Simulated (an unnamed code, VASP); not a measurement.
Two plane-wave programs on BN

```
B N
1.0
     2.49824    0.00000    0.00000
    -1.24912    2.16354    0.00000
     0.00000    0.00000    6.63570
B N
2 2
Direct
  0.33333 0.66667 0.25000
  0.66667 0.33333 0.75000
  0.33333 0.66667 0.75000
  0.66667 0.33333 0.25000
```

Alike in both runs: functional PBE; k mesh 13 × 13 × 4; occupations fermi-dirac, width 0.02 eV; no spin polarisation.

The unnamed code relaxed the structure, and its values are those at the end. VASP's run is a single point on that final structure, the one shown.

|  | VASP | unnamed code |
| --- | --- | --- |
| version | VASP 6.6.1 | unnamed code |
| potentials or method | VASP PAW PBE potentials, release 64 (B, N) | plane-wave PAW, scalar-relativistic |
| plane-wave cutoff (eV) | 520 | 420 |
| valence electrons in the cell | 16 | 16 |

The unnamed code gave:

- gap on the k mesh at the Fermi level (eV): 4.31
- pressure (GPa): 5.1

Estimate VASP's values.

gap on the k mesh at the Fermi level (eV): 4.30; pressure (GPa): 5.2.

With one functional, cell and mesh, what is left measures potentials, basis and numerics. The unnamed code warned: «stress_scf_threshold_loose».

Caveats: an odd mesh through Γ misses points on the zone boundary, where band edges often lie; this functional lacks dispersion, which binds the layers, so the pressure and a relaxed spacing across them are unreliable. PBE gaps usually lie below the measured ones, often by a third to a half.

Cost of the runs:

|  | unnamed code | VASP |
| --- | --- | --- |
| wall time | 4.5 s | not given |
| run on | 1 thread | 1 core |
| processor | Intel Xeon Platinum 8375C (Ice Lake) | Intel Xeon Platinum 8488C (Sapphire Rapids) |
| launch command | `dft run input.yaml --threads 1 --pin off --max-ram 3072MiB --backend cpu --events-out ev --progress --plain --runs-dir out` | `mpirun -np 1 vasp_std > vasp.out` |

Each run was timed once on a shared host, so it is rough. The unnamed code's time covers its whole relaxation. The unnamed code was a development build. These times show the scale of the cost.
